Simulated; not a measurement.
## TePt (R-3m): electronic heat capacity and spin susceptibility from the density of states

These are results of DFT PBE+D3(BJ), scalar-relativistic, plane waves, PAW, not measurements.

Cutoff 420 eV; k points 12×12×12 on the computed 4-atom cell (Γ-centred); Gaussian smearing, width 0.10 eV; no spin polarisation.

Relaxed cell: R-3m, a = 3.972 Å, b = 3.972 Å, c = 19.644 Å, α = 90.00°, β = 90.00°, γ = 120.00°, 4 atoms in the primitive cell. Whether it is the stable form of this composition wasn't checked.

The density of states at the Fermi level is 1.975 states/eV in the cell of 4 atoms (2 formula units; both spins, tetrahedra on a 18×18×18 mesh).

**Question.** What Sommerfeld coefficient and Pauli susceptibility does this give?

**Answer.** Per formula unit N(E_F) = 0.988 states/eV. γ = (π²/3) k_B² N(E_F) N_A = 2.357 mJ/(mol K²) per state/eV, so γ = 2.3 mJ/(mol K²), a mole of formula units. χ_P = μ_B² N(E_F) N_A = 3.23×10⁻⁵ emu/mol per state/eV gives 3.2×10⁻⁵ emu/mol. This is the bare band result: a measured γ of the same phase is as a rule larger by a factor 1 + λ from phonons and spin fluctuations, the spin part of χ is larger by the Stoner factor, and a measured χ also holds orbital and core terms. N(E_F) at one energy is sensitive to the mesh where the density of states has sharp peaks.

Spin-orbit coupling is left out, which matters for the bands of heavy elements.

A run of the PBE+D3(BJ) single point behind this (4 atoms in its input) needed 3.1 min of wall time on one thread (processor not recorded). The command was `dft run input.yaml --threads 1 --pin off --max-ram 2560MiB --backend cpu --events-out ev --progress --plain --runs-dir out`. The program was a development build.
